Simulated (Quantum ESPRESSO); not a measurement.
Na: equation of state with LDA

Na:

```
Na
1.0
     3.76700    0.00000    0.00000
    -1.88350    3.26232    0.00000
     0.00000    0.00000    6.15400
Na
2
Cartesian
  1.8835 1.0874 4.6155
  0.0000 2.1749 1.5385
```

This isn't the form of Na at room conditions, which is bcc.

```json
{"Program": "Quantum ESPRESSO 7.5", "Task": "equation of state", "Functional": "LDA", "Potentials or basis": "GBRV 1.5 LDA", "Cutoff": "612 eV", "Density cutoff": "4898 eV", "k mesh": "8 × 8 × 5", "Occupations": "fermi-dirac, width 0.05 eV", "Spin": "no spin polarisation"}
```

```
Equilibrium volume                        : 33.52 Å³/atom (rough: see the caveat)
Bulk modulus at fixed shape and positions : 9.6 GPa (rough)
```

Energy against volume, from the lowest point:
| volume (Å³/atom) | energy (meV/atom) |
| --- | --- |
| 35.545 | 0.00 |
| 36.301 | 2.72 |
| 37.057 | 6.08 |
| 37.814 | 10.08 |
| 38.570 | 14.58 |
| 39.326 | 19.53 |
| 40.083 | 24.94 |

All runs of the series together: 59 s on 2 threads of Arm Neoverse V1, on a shared host.

Caveat: the minimum lies near or beyond the end of the volumes run; the cell was scaled at fixed shape and fractional positions, which overstates the stiffness of a crystal with free parameters, most of all of layers and chains.
